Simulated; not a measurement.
Runs of the program on SnS. Symmetry: Fm-3m, No. 225, cubic system. Conventional cell: a = 5.800 Å, b = 5.800 Å, c = 5.800 Å, α = 90.00°, β = 90.00°, γ = 90.00°. Sn (site symmetry m-3m) is surrounded by 6 S at 2.90 Å. S (site symmetry m-3m) is surrounded by 6 Sn at 2.90 Å. Measurements of this composition are mostly on another form, of space group No. 62.

```csv
task,level,cell,cutoff (eV),pressure (GPa)
band structure,PBE,as given,181,1.3
band structure,LDA,as given,182,(a)
relaxation of the atoms,PBE,atoms relaxed from: strain = 0.02,-,-0.8
band structure,RPBE,as given,181,3.1
band structure,PBEsol,as given,181,-1.8
band structure,revPBE,as given,181,2.6
band structure,BLYP,as given,182,(b)
```

Alike in all rows: potentials or basis all-electron LAPW, scalar-relativistic; no spin polarisation; k mesh 8 × 8 × 8; smearing fermi-dirac 0.05 eV; basis error allowed 0.001 eV/atom.

Problem. Estimate the missing entries.

Solution. (a) -3.4; (b) 5.6.

Caveats: the relaxation stopped at its first step, so nothing moved (some runs).

Time and hardware: 7 timed runs behind this (inputs of 2 atoms) took 9.1 to 13 s of wall time each (median 9.4 s), on one thread of Arm Neoverse V1 or Intel Xeon at 2.7 GHz. The hosts were shared with other jobs. The program was a development build.
